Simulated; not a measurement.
**Relaxation of MgCdTe2**

Computed with an electronic-structure code, DFT PBE, scalar-relativistic, plane waves, PAW. Settings: 420 eV cutoff, 6×6×4 k-mesh, Gaussian smearing of 0.02 eV, no spin polarisation.

What was changed: biaxial strain in the a-b plane, c and atoms relaxed: +6.0 %.

Command:

```bash
dft run input.yaml --threads 1 --pin off --max-ram 2560MiB --backend cpu --events-out ev --progress --plain --runs-dir out
```

Input:

```yaml
crystal:
  lattice:
    - [4.9284175237, 0.0, 0.0]
    - [0.0, 4.9284175237, 0.0]
    - [0.0, 0.0, 6.3029170146]
  atoms:
    - { symbol: Mg, position: [0.5, 0.5, 0.5] }
    - { symbol: Cd, position: [0.0, 0.0, 0.0] }
    - { symbol: Te, position: [0.0, 0.5, 0.2572723958] }
    - { symbol: Te, position: [0.5, 0.0, 0.7427276042] }
basis:
  ecutwfc: 420
kpoints:
  mp_grid: { grid: [6, 6, 4] }
hamiltonian:
  xc: pbe
scf:
  occupations: { method: gaussian, width: 0.02 }
output:
  forces: true
  stress: true
  eigenvalues: true
relax:
  adjacent_minimum: "off"
  f_tol: 0.008
  max_steps: 40
  cell: { stress_tol: 0.015, fix: [a, b, gamma] }
```

F is the free energy. Steps run on the plane waves of an earlier cell, but the last one, and at times one on the way, on a freshly chosen basis, so a repeated geometry can differ a little in energy. The held parts of the cell keep their stress, so P needn't end at zero.

Steps:

```tsv
step	F − F(1) (eV)	largest force component (eV/Å)	V (Å³/atom)	P (GPa)
1	0.0000	0.024	38.273	-2.43
2	-0.0317	0.042	37.004	-1.68
3	-0.0323	0.144	36.157	-1.15
4	-0.0366	0.003	36.381	-1.28
5	-0.0366	0.001	36.345	-1.25
6	-0.0356	0.001	36.345	-1.25
```

Relaxed structure:

```xyz
4
Lattice="4.9284 0.0000 0.0000 0.0000 4.9284 0.0000 0.0000 0.0000 5.9854" Properties=species:S:1:pos:R:3 pbc="T T T"
Mg    2.4642    2.4642    2.9927
Cd    0.0000    0.0000    0.0000
Te    0.0000    2.4642    1.5447
Te    2.4642    0.0000    4.4407
```

It takes space group P-4m2 (No. 115, tetragonal). The conventional cell has a = 4.928 Å, b = 4.928 Å, c = 5.985 Å, α = 90.00°, β = 90.00°, γ = 90.00°. Mg (site symmetry -4m2) is surrounded by 4 Te at 2.86 Å. Around Cd (site symmetry -4m2) lie 4 Te at 2.91 Å. Te (site symmetry 2mm) is surrounded by 2 Mg at 2.86 Å and 2 Cd at 2.91 Å.

The run converged. The run took 110 s on 1 thread of Arm Neoverse V2 (shared host), peak memory 0.51 GiB.